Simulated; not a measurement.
# TiSi (Amm2): notebook

The runs below take TiSi through relaxation of cell and atoms, with LDA, PBE.

All numbers are computed with an electronic-structure code; they aren't measurements. Logs are shortened: lines on timing, memory, paths and dates and some standing lists are left out, and cuts for length are marked.

## (1) The structure

Symmetry: Amm2, No. 38, orthorhombic system. Conventional cell: a = 3.799 Å, b = 3.613 Å, c = 4.279 Å, α = 90.00°, β = 90.00°, γ = 90.00°. Ti (site symmetry mm2) has 8 Si at 2.62 to 2.90 Å and 4 Ti at 2.80 Å as nearest neighbours. Si (site symmetry mm2) is surrounded by 8 Ti at 2.62 to 2.90 Å and 4 Si at 2.80 Å.

The cell comes from a database or a generator and needn't be the stable form of this composition.

## (2) Relaxation of cell and atoms, LDA

File input.yaml:

```yaml
crystal:
  lattice:
    - [3.798949, 0.0, 0.0]
    - [0.0, 1.806697, 2.139481]
    - [0.0, -1.806697, 2.139481]
  atoms:
    - { symbol: Ti, position: [0.0, 0.044836, 0.044836] }
    - { symbol: Si, position: [0.5, 0.556664, 0.556664] }
hamiltonian:
  xc: lda
  pseudopotentials: { kind: paw }
kpoints:
  mp_grid: { grid: [7, 10, 10] }
scf:
  occupations: { method: fermi_dirac, width: 0.05 }
output:
  forces: true
  stress: true
  eigenvalues: true
relax:
  f_tol: 0.01
  max_steps: 40
  cell: { stress_tol: 0.05 }
```

Potentials or basis: built-in PAW.

On the command line:

```bash
dft run input.yaml --threads 2 --pin off --max-ram 5632MiB --backend cpu --events-out ev --progress --plain --runs-dir out
```

Output:

```text
Warning: RAYON_NUM_THREADS=2 ignored (pool sized by the plan → 2); use --threads N
Engine: dft, x86_64-unknown-linux-gnu
Pseudopotentials: kind: paw
Pseudopotential: Ti, paw, valence charge 12, recommended cutoff 420 eV (normal), Ti.paw
Pseudopotential: Si, paw, valence charge 4, recommended cutoff 420 eV (normal), Si.paw
Functional definition: SPW92
  exchange = slater_x
  correlation = pw_c
Crystal: 2 atoms, lattice volume = 29.369 Å³
Basis set: ecut = 420 eV, 573 PW (Γ)
Bands: 12, of which v1, the nominal top of the filled ones, is band 8 counted from 1 (7 counted from 0)
Symmetry: 4 space group operations
Space group: Amm2 (ITA 38), of the structure as read, at distance tolerance 3.1e-5 Å
k-points: 124 of 700 (time reversal used)
Non-local potential: Ti, projectors of the file, l = 0: 3, l = 1: 2, l = 2: 3, l = 3: 1
Non-local potential: Si, projectors of the file, l = 0: 2, l = 1: 2, l = 2: 2
PAW form: soft (Blöchl's): semilocal exchange-correlation on the pseudo side does not see the compensation charge
PAW frozen core: Ti, regenerated for the run's functional, and the local potential with it (the file was generated under x = pbe(κ = 0.804, μ = 0.2195149727645171), c = pbe(β = 0.06672455060314922))
PAW frozen core: Si, regenerated for the run's functional, and the local potential with it (the file was generated under x = pbe(κ = 0.804, μ = 0.2195149727645171), c = pbe(β = 0.06672455060314922))
PAW one-centre angular grid: Ti, 590 points (default); XC on 64 Gauss nodes
PAW one-centre angular grid: Si, 110 points (default); XC on 64 Gauss nodes
Initial density: superposition of atomic densities (neutral atoms: chi_scale 0, normalization atom), corrected by the library's trained network
Initial wavefunctions: pseudopotential atomic-orbital guess
Functional: x = slater, c = lda
SCF iter   1: F=—  HF=-3060.171302 eV  |F-HF|=—  |Δ(HF+E_count)|=         —  Δρ=6.54e-3  dr2=6.65e-3  ethr=1.77e-3  ⟨swp⟩=5.0  Hψ=8154  notcnv=0
preconditioner: auto → none  [metal: Δε(μ)=0.018 eV  Ē_g=6.112 eV  σ=0.050 eV  W_gap=0.09  n_scr=6 (ndim 8)  ℏωp=19.4 eV  f_vac=0.000  D(μ)=1.06/eV (n_scr^D=6)  sad-step TF]
SCF iter   2: F=—  HF=-3060.169709 eV  |F-HF|=—  |Δ(HF+E_count)|=   1.59e-3  Δρ=3.49e-3  dr2=2.00e-3  ethr=4.16e-5  ⟨swp⟩=2.0  Hψ=2914  notcnv=0
SCF iter   3: F=—  HF=-3060.169244 eV  |F-HF|=—  |Δ(HF+E_count)|=   4.65e-4  Δρ=3.14e-4  dr2=1.75e-5  ethr=1.25e-5  ⟨swp⟩=2.0  Hψ=1983  notcnv=0
SCF iter   4: F=—  HF=-3060.169241 eV  |F-HF|=—  |Δ(HF+E_count)|=   3.13e-6  Δρ=5.19e-5  dr2=7.48e-7  ethr=1.09e-7  ⟨swp⟩=2.9  Hψ=2523  notcnv=0
iter 5 did not close the SCF: its close was put off for the readings that it lacked (scf_convergence_deferred on its scf_iter line)
SCF iter   5: F=-3060.169240 eV  HF=-3060.169240 eV  |F-HF|=1.97e-9  |Δ(HF+E_count)|=   2.61e-7  Δρ=8.56e-6  dr2=1.91e-8  ethr=4.67e-9  ⟨swp⟩=2.0  Hψ=2322  notcnv=0
SCF iter   6: F=-3060.169240 eV  HF=-3060.169240 eV  |F-HF|=4.28e-10  |Δ(HF+E_count)|=   5.48e-9  Δρ=1.52e-6  dr2=7.10e-10  ethr=1.20e-10  ⟨swp⟩=2.0  Hψ=4760  notcnv=0
SCF 1 converged in 6 iterations: F = -3060.169240 eV  dr2 = 7.10e-10
relax step   1: F+E_penalty+E_count = -3060.16924032 eV  Δ(F+E_penalty+E_count) = +0.000e0 eV  max|allowed force component| = 3.305e-2 eV/Å  Δτ_max = 0.0000 Å  P = -7.995 GPa  Ω = 29.369 Å³  (6 SCF iters, dr2 threshold 1.00e-7 eV, accepted)
Crystal: 2 atoms, lattice volume = 27.229 Å³
Basis set: ecut = 420 eV, 539 PW (Γ)
Initial density: handed on by an earlier stage of this run
[... 80 lines left out ...]
iter 7 did not close the SCF: its close was put off for the readings that it lacked (scf_convergence_deferred on its scf_iter line)
SCF iter   7: F=-3060.220855 eV  HF=-3060.220855 eV  |F-HF|=0.00e0  |Δ(HF+E_count)|=    0.00e0  Δρ=1.01e-9  dr2=2.08e-16  ethr=1.00e-12  ⟨swp⟩=1.0  Hψ=1488  notcnv=0
SCF iter   8: F=-3060.220855 eV  HF=-3060.220855 eV  |F-HF|=0.00e0  |Δ(HF+E_count)|=  9.09e-13  Δρ=1.27e-10  dr2=1.55e-18  ethr=1.00e-12  ⟨swp⟩=1.8  Hψ=3628  notcnv=0
SCF 7 converged in 8 iterations: F = -3060.220855 eV  dr2 = 1.55e-18
relax step   7: F+E_penalty+E_count = -3060.22085496 eV  Δ(F+E_penalty+E_count) = +4.103e-4 eV  max|allowed force component| = 2.828e-4 eV/Å  Δτ_max = 0.0000 Å  P = -0.026 GPa  Ω = 27.497 Å³  stress off target by 3.33e-2 GPa  SCF on the basis re-selected at this cell (its energy is not comparable with the rows above)  (8 SCF iters)
basis re-selected at this cell: Δ(F+E_penalty+E_count) = +4.103e-4 eV, ΔP = -0.027 GPa vs the last step (what re-selecting the basis moved, of the pressure what is left beyond the Pulay correction that the steps carried, after the strain that the cell walked since its last selection, with what the two solves' SCF thresholds leave and, on support functions, any second-order correction that the steps lacked; it is no measure of the basis error at this ecutwfc). This SCF's stress stands 3.33e-2 GPa from its target on what of the cell is left free (relax.cell.stress_tol is 5.00e-2 GPa) and its largest allowed force component is 2.83e-4 eV/Å (relax.f_tol is 1.00e-2 eV/Å): within both
SCF converged after 8 iterations
Free energy (F): -3060.220855 eV
Harris-Foulkes:  -3060.220855 eV  (|F-HF|=0.00e0)
Internal energy: -3060.212288 eV  (E = F + TS)
E sigma→0 (E₀):  -3060.216571 eV
Entropy (-TS):   -0.008567 eV (-4.284 meV/atom)
Fermi energy:    14.085027 eV
--- Per-component energies (eV) ---
  E_band       = -114.215332
  E_kinetic    = 319.791267
  E_local      = -935.723774  (includes V_loc(G=0)·N_el)
  E_nonlocal   = 39.174791
  E_hartree    = 405.678467
  E_xc         = -154.656433
  E_vxc        = -172.956561  (∫ρ·V_xc dr)
  E_paw        = -1485.933668  (= ΣΔE_a)
  E_vpaw       = -175.858095  (= ΣTr[D̂ρ^β])
  E_aug_tail   = 0.000107  (compensation charges beyond the density's cutoff)
  E_ewald      = -1248.953326
  E_core_change = 0.410281  (= ΣΔE_core)
  E_smearing   = -0.008567  (= −TS)
  E_closure    = 0.000000  (closes the sum)
  Σ components = -3060.220855   (vs F -3060.220855, Δ=0.00e0)
--- Forces (eV/Å), atoms counted from 1 ---
  atom   1  Ti     0.00000000    -0.00000000     0.00028319
  atom   2  Si    -0.00000000     0.00000000    -0.00028249
  max |Σ_I F_I| component: 6.98e-7 eV/Å
--- Stress (GPa, compression-positive) ---
       -0.013794       0.000000      -0.000000
        0.000000      -0.029398       0.000000
       -0.000000       0.000000      -0.033310
  P = ⅓ Tr σ = -0.0255 GPa (-0.255 kbar)
--- Band table (eV; the first three rows and the last of 124) ---
  k-point 0: bands = ["-41.9026", "-18.6425", "-18.1410", "-18.0108", "2.0037", "11.4674", "12.2526", "12.8129", "15.9163", "16.5601", "17.3016", "19.8005"]
  k-point 1: bands = ["-41.8930", "-18.6331", "-18.1837", "-18.0364", "2.2169", "11.6425", "12.1067", "12.8285", "16.0900", "16.6009", "17.0453", "18.5095"]
  k-point 2: bands = ["-41.8677", "-18.6084", "-18.3488", "-18.0470", "2.8444", "11.7528", "11.9747", "12.5947", "16.3874", "16.5633", "16.8643", "16.9033"]
  k-point 123: bands = ["-41.7059", "-18.7310", "-18.6446", "-18.4874", "9.0943", "9.8135", "10.5661", "11.5937", "15.7001", "16.6114", "17.4015", "18.3855"]
--- Relaxed structure (6 steps of the walk, 6 accepted, 1 SCFs on fresh bases) ---
  F+E_penalty+E_count = -3060.22085496 eV   max|allowed force component| = 2.828e-4 eV/Å   (the final SCF, on the basis selected at the relaxed cell)
  cell:  # Å, volume = 27.4970 Å³
    - [3.779914313257412, 3.172368050714896e-18, 1.047258981919834e-17]
    - [7.406631354906513e-18, 1.779518518190377, 2.0439533722434224]
    - [4.389213726966551e-18, -1.779518518190377, 2.0439533722434224]
  atoms:
    - { symbol: Ti, position: [-3.6807571391412063e-19, 0.050722836345739375, 0.050722836345739375] }
    - { symbol: Si, position: [0.5, 0.5507771636542608, 0.5507771636542608] }
```

Wall time 9 s (2 threads of Intel Xeon 6975P-C (Granite Rapids), shared host); peak memory 0.43 GiB.

What came out:

| Item | Value |
| --- | --- |
| Free energy | -3060.2209 eV |
| Relaxed volume | 13.75 Å³/atom |
| Relaxed cell | a = 3.780 Å, b = 2.710 Å, c = 2.710 Å, α = 82.09°, β = 90.00°, γ = 90.00° |
| Space group after relaxing (to 0.05 Å) | Cmmm (No. 65) |
| Energy gained by relaxing | 25.8 meV/atom |
| Ionic steps | 7 |
| Pressure after relaxing | 0.0 GPa |
| Band gap on the k mesh | none (metal or under the smearing width) |

Step by step:
```
step  energy change (eV)  largest force (eV/Å)  volume (Å³)
   1              0.0000                0.0331        29.37
   2             -0.0475                0.0397        27.23
   3             -0.0510                0.0300        27.54
   4             -0.0517                0.0187        27.53
   5             -0.0520                0.0043        27.48
   6             -0.0520                0.0003        27.50
   7             -0.0516                0.0003        27.50
```

Final structure:
```xyz
2
Lattice="3.7799 0.0000 0.0000 0.0000 1.7795 2.0440 0.0000 -1.7795 2.0440" Properties=species:S:1:pos:R:3 pbc="T T T"
Ti    0.0000    0.0000    0.2074
Si    1.8900    0.0000    2.2515
```

Caveat: the plane-wave basis is chosen anew once the cell has moved, so the energies of steps on either side of that aren't comparable; the PAW data sets come from PBE, with cores solved anew for the run's functional, which leaves a small shift of forces and pressure.

## (3) Relaxation of cell and atoms, PBE

input.yaml: that of step 2 with these lines changed.

```diff
@@ -9,3 +9,3 @@
 hamiltonian:
-  xc: lda
+  xc: pbe
   pseudopotentials: { kind: paw }
```

Potentials or basis: built-in PAW.

On the command line:

```bash
dft run input.yaml --threads 2 --pin off --max-ram 5632MiB --backend cpu --events-out ev --progress --plain --runs-dir out
```

Run time: 7.8 s. Hardware: 2 threads of Intel Xeon 6975P-C (Granite Rapids), shared host; peak memory 0.43 GiB.

It converged, with:

- Free energy: -3136.5488 eV
- Relaxed volume: 14.62 Å³/atom
- Relaxed cell: a = 3.820 Å, b = 2.783 Å, c = 2.783 Å, α = 81.18°, β = 90.00°, γ = 90.00°
- Space group after relaxing (to 0.05 Å): Cmmm (No. 65)
- Energy gained by relaxing: 1.4 meV/atom
- Ionic steps: 6
- Pressure after relaxing: 0.0 GPa
- Band gap on the k mesh: none (metal or under the smearing width)

The path:
```
step  energy change (eV)  largest force (eV/Å)  volume (Å³)
   1              0.0000                0.0447        29.37
   2             -0.0019                0.0345        29.27
   3             -0.0026                0.0033        29.32
   4             -0.0026                0.0053        29.17
   5             -0.0027                0.0005        29.25
   6             -0.0027                0.0005        29.25
```

Final structure:
```xyz
2
Lattice="3.8204 0.0000 0.0000 0.0000 1.8110 2.1137 0.0000 -1.8110 2.1137" Properties=species:S:1:pos:R:3 pbc="T T T"
Ti    0.0000    0.0000    0.2143
Si    1.9102    0.0000    2.3285
```

Levels at points of the mesh, in eV from the Fermi level:
| k point | band 6 | band 7 | band 8 | band 9 | band 10 | band 11 |
| --- | --- | --- | --- | --- | --- | --- |
| (0.00, 0.00, 0.00) | -2.38 | -1.71 | -1.09 | 1.71 | 2.39 | 2.96 |
| (0.00, 0.00, -0.50) | -6.28 | -2.85 | -0.81 | 1.73 | 2.38 | 4.27 |
| (0.00, -0.50, -0.50) | -3.71 | -1.46 | -1.22 | -0.83 | -0.28 | 2.87 |

Caveat: the plane-wave basis is chosen anew once the cell has moved, so the energies of steps on either side of that aren't comparable.
